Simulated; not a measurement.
Input and command of a calculation (plane waves; scalar-relativistic PAW potentials unless the input names others):

```yaml
crystal:
  lattice:
    - [3.1348398099, 0.0, 0.0]
    - [-1.5674199049, 2.7148509121, 0.0]
    - [0.0, 0.0, 5.0298632971]
  atoms:
    - { symbol: Ga, position: [0.3333333333, 0.6666666667, 0.9991941071] }
    - { symbol: Ga, position: [0.6666666667, 0.3333333333, 0.4991941071] }
    - { symbol: "N", position: [0.3333333333, 0.6666666667, 0.3758058929] }
    - { symbol: "N", position: [0.6666666667, 0.3333333333, 0.8758058929] }
basis:
  ecutwfc: 420
kpoints:
  mp_grid: { grid: [12, 12, 6] }
hamiltonian:
  xc: pbesol
  hubbard: { sites: [{ species: "N", l: f, u_eff: 4.0 }] }
scf:
  occupations: { method: gaussian, width: 0.05 }
  max_iter: 50
output:
  forces: true
  eigenvalues: true
  stress: true
```

```bash
dft run input.yaml --threads 2 --pin off --max-ram 5120MiB --backend cpu --events-out ev --progress --plain --runs-dir out
```

Q: Will this input run?

A: The program refuses it, because of a U on a shell that isn't there (hamiltonian.hubbard: not typed → {"sites": [{"species": "N", "l": "f", "u_eff": 4.0}]}). Without that key it is accepted.

Abridged log:
```
Error: inconsistent input (hamiltonian.hubbard.sites[].l, hamiltonian.hubbard.sites[].shell): the file of N doesn't list 4f, and it can't be added: PBE doesn't bind the shell 4f of the free atom, whose level lies at +1.14 eV. Type an atom or ion with it (hamiltonian.pseudopotentials.projection_atoms), take another file or name another shell
```

Cost: 1 run of about 0.0055 core-minutes, on Intel Xeon Processor @ 2.70GHz (shared hosts).